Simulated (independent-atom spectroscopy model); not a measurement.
## LiZnPS₄: neutron scattering length density

Material: LiZnPS₄, density 2.621 g/cm³ (from a cell in the Crystallography Open Database). Calculated from tabulated bound coherent scattering lengths (real part) and cross sections, with absorption scaled as 1/v; nuclear scattering only.

Input settings:

```yaml
task: "neutron"
elements: ["Li", "Zn", "P", "S"]
counts: [1, 1, 1, 4]
density: 2.621   # g/cm^3
wavelength: 1.0   # A
hydrogen: "none present"
```

Wavelength 1 Å.

```
Scattering length density                                : 1.38 × 10⁻⁶ Å⁻²
Critical q                                               : 0.00834 Å⁻¹
Absorption coefficient                                   : 0.280 cm⁻¹
Incoherent coefficient                                   : 0.00702 cm⁻¹
N × coherent cross section (no crystal structure)        : 0.0810 cm⁻¹
1/e length, absorption and incoherent                    : 34.8 mm
X-ray scattering length density at Cu Kα (rₑNΣf₁, Henke) : 21.5 × 10⁻⁶ Å⁻²
```
